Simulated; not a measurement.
**Two runs on I**

The cell is the one relaxed in the Materials Project (mp-1180981), not relaxed further here; entries there can be hypothetical.

First run: DFT, LDA, PAW with the program's default frozen-core files, scalar-relativistic.

Command: `dft run input.yaml --threads 1 --pin off --max-ram 2048MiB --backend cpu --events-out ev --progress --plain --runs-dir out` The run took 17 s on 1 thread of Arm Neoverse V1 (shared host), peak memory 0.46 GiB.

```yaml
crystal:
  lattice:
    - [0.0, 2.3656004428, 3.9098401324]
    - [2.1922454667, 0.0, 3.9098401324]
    - [2.1922454667, 2.3656004428, 0.0]
  atoms:
    - { symbol: I, position: [0.0, 0.0, 0.0] }
kpoints:
  mp_grid: { grid: [14, 14, 14] }
  band_path:
    path:
      - [0.0, 0.0, 0.0]
      - [0.5, 0.0, 0.5]
      - [0.5, 0.1138942365, 0.6138942365]
      - [0.5, 0.8861057635, 0.3861057635]
      - [0.5, 0.5, 0.0]
      - [0.9495838569, 0.5, 0.4495838569]
      - [0.0504161431, 0.5, 0.5504161431]
      - [0.0, 0.5, 0.5]
      - [0.1377224796, 0.6377224796, 0.5]
    npoints: 5
scf:
  occupations: { method: fermi_dirac, width: 0.03 }
hamiltonian:
  xc: lda
  pseudopotentials: { kind: paw }
output:
  forces: true
  stress: true
  eigenvalues: true
  efg: { contact_densities: true }
```

Result: converged; pressure -2.30 GPa; 7 SCF iterations.

No spin–orbit coupling, which matters for the heavy atoms here.

The input is then changed:

```diff
@@ -24,5 +24,5 @@
 hamiltonian:
   xc: lda
-  pseudopotentials: { kind: paw }
+  pseudopotentials: { kind: paw_fr }
 output:
   forces: true
@@ -30,3 +30,12 @@
   eigenvalues: true
   efg: { contact_densities: true }
+  write_density: true
+  write_potential: true
+  elf: true
+  volumetric_format: npy
+basis:
+  ecutwfc: "250 eV"
+magnetization:
+  noncollinear: true
+  spin_orbit: true
```

**Question.** Predict the outcome of the changed run.

**Answer.** It converged; pressure -1.85 GPa; 8 SCF iterations.
